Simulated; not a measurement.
Single points with r2SCAN, PAW, spin-restricted, at the geometries given.

Task: Rank them by the largest force on an atom, smallest first.
A.
BaTiO3 (500 eV, 6×6×6 mesh on the cell that ran, as a rule the primitive one, fermi-dirac 0.1018 eV)
```cif
data_structure
_symmetry_space_group_name_H-M 'R3m:H'
_symmetry_Int_Tables_number 160
_cell_length_a 5.6194
_cell_length_b 5.6194
_cell_length_c 6.9091
_cell_angle_alpha 90.000
_cell_angle_beta 90.000
_cell_angle_gamma 120.000
_cell_volume 188.95
loop_
_atom_site_label
_atom_site_type_symbol
_atom_site_symmetry_multiplicity
_atom_site_Wyckoff_symbol
_atom_site_fract_x
_atom_site_fract_y
_atom_site_fract_z
_atom_site_occupancy
Ba1 Ba 3 a 0.00000 0.00000 0.00000 1
Ti1 Ti 3 a 0.33333 0.66667 0.15267 1
O1 O 9 b 0.49663 0.99327 0.01177 1
```
B.
RbCd4Au3 (500 eV, 8×8×8 mesh on the cell that ran, as a rule the primitive one, fermi-dirac 0.1 eV)
Space group R-3m:H (No. 166). a = 4.459 Å, b = 4.459 Å, c = 36.815 Å, α = 90.00°, β = 90.00°, γ = 120.00°
```csv
atom,site,symmetry,x,y,z
Rb,3b,-3m,0.6667,0.3333,0.8333
Cd,6c,3m,0.3333,0.6667,0.7531
Cd,6c,3m,0.3333,0.6667,0.9691
Au,6c,3m,0.3333,0.6667,0.8977
Au,3a,-3m,0.0000,0.0000,0.0000
```
C.
As3Ir (500 eV, 6×6×6 mesh on the cell that ran, as a rule the primitive one, fermi-dirac 0.1 eV)
```
As Ir
1.0
     5.48889    0.00000    0.00000
     0.00000    5.48889    0.00000
     0.00000    0.00000    5.48889
As Ir
6 2
Cartesian
  1.3722 0.0000 2.7444
  2.7444 4.1167 0.0000
  4.1167 0.0000 2.7444
  2.7444 1.3722 0.0000
  0.0000 2.7444 4.1167
  0.0000 2.7444 1.3722
  0.0000 0.0000 0.0000
  2.7444 2.7444 2.7444
```

Result: C (0.00 eV/Å), A (0.24 eV/Å), B (0.98 eV/Å).

Origins: RbCd4Au3, a known structure type with other elements, at an estimated volume; BaTiO3, a database entry at a rescaled volume; As3Ir, a known structure type with other elements, at an estimated volume.

Cost: 3 timed runs behind this (inputs of 8 to 10 atoms) needed 75 s to 2.9 min of wall time each, on one thread (processor not recorded). The program was a development build.
